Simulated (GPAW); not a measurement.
**GdBi in GPAW: convergence with density grid spacing (A)**

Crystal: GdBi.

```xyz
2
Lattice="0.0000 3.1941 3.1941 3.1941 0.0000 3.1941 3.1941 3.1941 0.0000" Properties=species:S:1:pos:R:3 pbc="T T T"
Bi    3.1941    3.1941    3.1941
Gd    0.0000    0.0000    0.0000
```

The cell is a database's computed one.

* Program: GPAW 26.7.0
* Task: convergence study
* Functional: PBE
* Potentials or basis: GPAW PAW data sets (gpaw-data 1.2.1)
* Cutoff: 800 eV
* Basis: pw
* Grid spacing: 0.24 Å
* k mesh: 6 × 6 × 6
* Occupations: fermi-dirac, width 0.05 eV
* Spin: collinear spin, ferromagnetic start
* Starting moments: [0.0, 7.0] μB

These are the settings of the first run; the series varies density grid spacing (A), with any setting tied to it.

Hardware: 1 thread of Arm Neoverse V2, with other jobs on the host.

```tsv
density grid spacing (A)	energy less the tightest run, at zero smearing (meV/atom)	SCF cycles	CPU time (s)	peak memory (GiB)
0.24	0.06	19	61	0.23
0.2	-0.22	19	84	0.25
0.17	-0.25	19	100	0.26
0.15	-0.12	19	110	0.29
0.13	-0.08	19	180	0.32
0.11	-0.03	19	260	0.41
0.09	0.00	19	460	0.65
```

Against the tightest run, the energy stays within 1 meV/atom from 0.24 on. The tightest run that finished is the yardstick and may itself not be fully converged.

Caveat, for the tightest run too: one-centre terms of the f shell are cut off. The state reached can hang on the start; a lower one may exist.
